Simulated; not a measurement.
## How far is PAW off for ScPt?

```
Sc Pt
1.0
     3.28943    0.00000    0.00000
     0.00000    3.28943    0.00000
     0.00000    0.00000    3.28943
Sc Pt
1 1
Cartesian
  1.6447 1.6447 1.6447
  0.0000 0.0000 0.0000
```

Atom numbers follow the list: Sc1, Pt2.

The cell is the one relaxed in the Materials Project (mp-892), not relaxed further here; entries there can be hypothetical.

Spin polarisation is left out, and whether a magnetic state lies lower isn't shown here.

Spin–orbit coupling is left out, though it moves levels of the heavy atoms by tenths of an eV or more.

Levels of theory: DFT, PBE, PAW with the program's default frozen-core files, scalar-relativistic; DFT, PBE, all-electron PAW with datasets made for the crystal, scalar-relativistic; DFT, PBE, all-electron LAPW, scalar-relativistic.

For PAW: a Γ-centred 12×12×12 k mesh, Fermi–Dirac smearing of 0.08 eV, cutoff 420 eV, no spin polarisation. The crystal-made all-electron datasets (AE datasets) take a cutoff of 260 eV at this cell. LAPW targets a basis error of 1 meV/atom. The runs share mesh, smearing and spin set-up. Plane-wave (PAW) pressures include the program's estimate of the Pulay term.

Stress and pressure are positive in compression.

Levels count from the Fermi level.

```
                      quantity     PAW  AE datasets    LAPW
                pressure (GPa)    1.94         1.96    1.95
highest filled level at M (eV)  -0.772       -0.771  -0.771
  lowest empty level at M (eV)   0.302        0.301   0.301
highest filled level at R (eV)  -1.325       -1.326  -1.326
  lowest empty level at R (eV)   3.027        3.023   3.023
highest filled level at X (eV)  -0.042       -0.044  -0.044
  lowest empty level at X (eV)   1.210        1.210   1.210
```

PAW's pressure differs from the LAPW value by about 0.01 GPa or less.

Timing: 3 timed runs behind this (inputs of 2 atoms) needed 11 to 23 s of wall time each, on one thread of Intel Xeon 6975P-C (Granite Rapids). Launch command: `dft run input.yaml --threads 1 --pin off --max-ram 2048MiB --backend cpu --events-out ev --progress --plain --runs-dir out`. The hosts were shared, and the program was a development build.
